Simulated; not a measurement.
Crystal: MnS.

```
CELL_PARAMETERS angstrom
0.00000 2.47346 2.47346
2.47346 0.00000 2.47346
2.47346 2.47346 0.00000
ATOMIC_POSITIONS crystal
Mn 0.00000 0.00000 0.00000
S 0.75000 0.75000 0.75000
```

The cell is a database's computed one.

- Program: an electronic-structure code
- Task: relaxation of cell and atoms
- Functional: PBEsol
- Potentials or basis: built-in PAW
- Cutoff: 420 eV (not typed: the program's choice for these potentials)
- k mesh: 9 × 9 × 9
- Occupations: fermi-dirac, width 0.05 eV
- Spin: collinear spin, ferromagnetic start
- Starting moments: [4.0, 0.0] μB
- Hubbard terms: Mn d U = 2 eV

At the start: volume 15.13 Å³/atom.

Q: Where does the relaxation end?

A: It ends after 11 steps and the volume is 22.19 Å³/atom (+46.6 %); space group F-43m (No. 216, to 0.05 Å); moment 5.00 μB per cell.

Step by step:
| step | energy change (eV) | largest force (eV/Å) | volume (Å³) |
| --- | --- | --- | --- |
| 1 | 0.0000 | 0.0000 | 30.27 |
| 2 | -0.7604 | 0.0000 | 34.96 |
| 3 | -1.1934 | 0.0000 | 40.06 |
| 4 | -1.2693 | 0.0000 | 44.15 |
| 5 | -1.2718 | 0.0000 | 43.54 |
| 6 | -1.2718 | 0.0000 | 43.51 |
| 7 | -1.3036 | 0.0000 | 43.51 |
| 8 | -1.3070 | 0.0000 | 44.22 |
| 9 | -1.3071 | 0.0000 | 44.38 |
| 10 | -1.3073 | 0.0000 | 44.38 |
| 11 | -1.3073 | 0.0000 | 44.38 |

Final structure:
```
CELL_PARAMETERS angstrom
0.00000 2.80998 2.80998
2.80998 0.00000 2.80998
2.80998 2.80998 0.00000
ATOMIC_POSITIONS crystal
Mn 0.00000 0.00000 0.00000
S 0.75000 0.75000 0.75000
```

Caveat: the magnetic or orbital state may not be the lowest; the electronic state changed during the relaxation; the volume moved by over 15 %; the plane-wave basis is chosen anew once the cell has moved, so the energies of steps on either side of that aren't comparable; a cell with one magnetic atom can't hold antiferromagnetic order, which such compounds often take; the PAW data sets come from PBE, with cores solved anew for the run's functional, which leaves a small shift of forces and pressure.

The PBEsol+U cell relaxation behind this (2 atoms in its input) took 32 s of wall time on 2 threads of Arm Neoverse V1, with a peak memory of 0.39 GiB. Launch command: `dft run input.yaml --threads 2 --pin off --max-ram 5632MiB --backend cpu --events-out ev --progress --plain --runs-dir out`. The host was shared, and the program was a development build.
